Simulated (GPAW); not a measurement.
Runs of GPAW 26.7.0 on BaTiO3. The structure is tetragonal, space group P4mm (No. 99). Conventional cell: a = 4.000 Å, b = 4.000 Å, c = 4.018 Å, α = 90.00°, β = 90.00°, γ = 90.00°. Ba (site symmetry 4mm) is surrounded by 12 O at 2.79 to 2.88 Å. Ti (site symmetry 4mm) is surrounded by 6 O at 1.89 to 2.13 Å. O (site symmetry 2mm) is surrounded by 2 Ti at 2.00 Å. O (site symmetry 4mm) is surrounded by 2 Ti at 1.89 to 2.13 Å. 

```tsv
task	level	potentials or basis	spin	cell	cutoff (eV)	band path	band points	spin axis theta (degrees)	spin axis phi (degrees)	soc after scf	grid spacing	gap on the mesh (eV)	pressure (GPa)	relaxed volume (Å³/atom)	largest force (eV/Å)
band structure	C09-vdW	GPAW PAW data sets (gpaw-data 1.2.1), pw	SOC, no magnetisation	as given	800	GXMGZRAZ,XR,MA	100	90	0	second variation	-	1.77	-	-	0.24
relaxation of cell and atoms	revTPSS	GPAW PAW data sets (gpaw-data 1.2.1), pw	off	relaxed to -2 GPa	800	-	-	-	-	-	-	1.88	-2.1	-	0.01
relaxation of cell and atoms	revTPSS+D3	GPAW PAW data sets (gpaw-data 1.2.1), pw	off	relaxed	800	-	-	-	-	-	-	1.92	0.1	(a)	0.01
relaxation of cell and atoms	revPBE	the program's PAW data sets (release 1.2.1) made for this functional, pw	off	relaxed	800	-	-	-	-	-	-	1.81	0.0	13.92	-
band structure	PBE	GPAW PAW data sets (gpaw-data 1.2.1), fd	off	as given	-	GXMGZRAZ,XR,MA	100	-	-	-	0.16 Å	(b)	-	-	-
```

Alike in all rows: k mesh 4 × 4 × 4; smearing fermi-dirac 0.05 eV.

Task: Fill in the values left out.

Result: (a) 12.69; (b) 1.80.

Caveats: spin-orbit coupling is left out, which moves the levels of the heavy elements (some runs); the PAW data sets were made with another functional, which shifts forces and pressure a little (some runs); the real-space grid changes only in steps as the cell moves (some runs); spin-orbit coupling was added after a scalar SCF, so levels and gaps hold it while energy, forces, pressure and moments don't (some runs); this program's spin-orbit splittings come out too wide for heavy elements (some runs); the real-space grid adds noise to forces (some runs); the forces don't sum to zero, a sign of grid noise (some runs).

A k mesh can miss the band edges, and rows without SOC leave out spin-orbit coupling on Ba.

Wall times with 5 atoms in the input: C09-vdW band structure, 3.3 min; revTPSS+D3 cell relaxation, 13 min; PBE band structure, 22 min; revPBE cell relaxation, 25 min; revTPSS cell relaxation, 36 min. They ran on one thread of various Arm Neoverse processors. Each time covers all that its run computed. The hosts were shared with other jobs, which can slow a run.
